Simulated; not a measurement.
## ScF3 under changes of volume

One of the cells (16.150 Å³/atom); the others are scaled copies at fixed shape and fractional positions:

```
Sc F
1.0
     4.01245    0.00000    0.00000
     0.00000    4.01245    0.00000
     0.00000    0.00000    4.01245
Sc F
1 3
Cartesian
  0.0000 0.0000 0.0000
  0.0000 0.0000 2.0062
  0.0000 2.0062 0.0000
  2.0062 0.0000 0.0000
```

```yaml
Program: an electronic-structure code
Functional: RPBE
Dispersion: D4
Potentials_or_basis: all-electron LAPW, inner shells corrected to Dirac's equation
Cutoff: 383 eV (chosen from the basis error)
Basis_error_allowed: 0.001 eV/atom
k_mesh: 7 × 7 × 7
Occupations: methfessel-paxton, width 0.1 eV
Spin: no spin polarisation
Hubbard_terms: Sc d U = 5 eV
```

```csv
volume (Å³/atom),energy over the lowest point (meV/atom),pressure (GPa),gap on the mesh (eV)
15.181,102.61,16.0,8.04
15.504,73.40,13.1,7.92
15.827,49.67,10.5,7.80
16.150,?,?,?
16.473,16.67,6.0,7.57
16.796,6.49,4.1,7.46
17.119,0.00,2.4,7.35
```

Task: What does the run at 16.150 Å³/atom give?

Result: Energy over the lowest point 30.92 meV/atom; pressure 8.1 GPa; gap on the mesh 7.69 eV.

Worked out: A Birch-Murnaghan fit of order 3 (a polynomial in V^(-2/3)) to the other rows has its minimum at 17.61 Å³/atom, just outside them, with B0 = V·E''(V) = 78 GPa and B' = 4.3. It gives 30.92 meV/atom at 16.150 Å³/atom, against the run's 30.92, and -dE/dV = 8.1 GPa, against 8.1. A straight line through the other rows of the gap, of slope -5.74 eV per unit of ln V, gives 7.68 eV, against the run's 7.69.

Energies are extrapolated to zero smearing.

Caveats: U is the effective U less J, on atomic orbitals that reach past the spheres; an odd mesh through Γ misses points on the zone boundary, where band edges often lie.

Run times: 7 timed runs behind this (RPBE+D4+U single point; inputs of 4 atoms) needed 5.2 to 6.7 s of wall time each (median 5.6 s), on 2 threads of Intel Xeon 6975P-C (Granite Rapids). Launch command: `dft run input.yaml --threads 2 --pin off --max-ram 6144MiB --backend cpu --events-out ev --progress --plain --runs-dir out`. The hosts were shared, so the times are rough. The program was a development build.
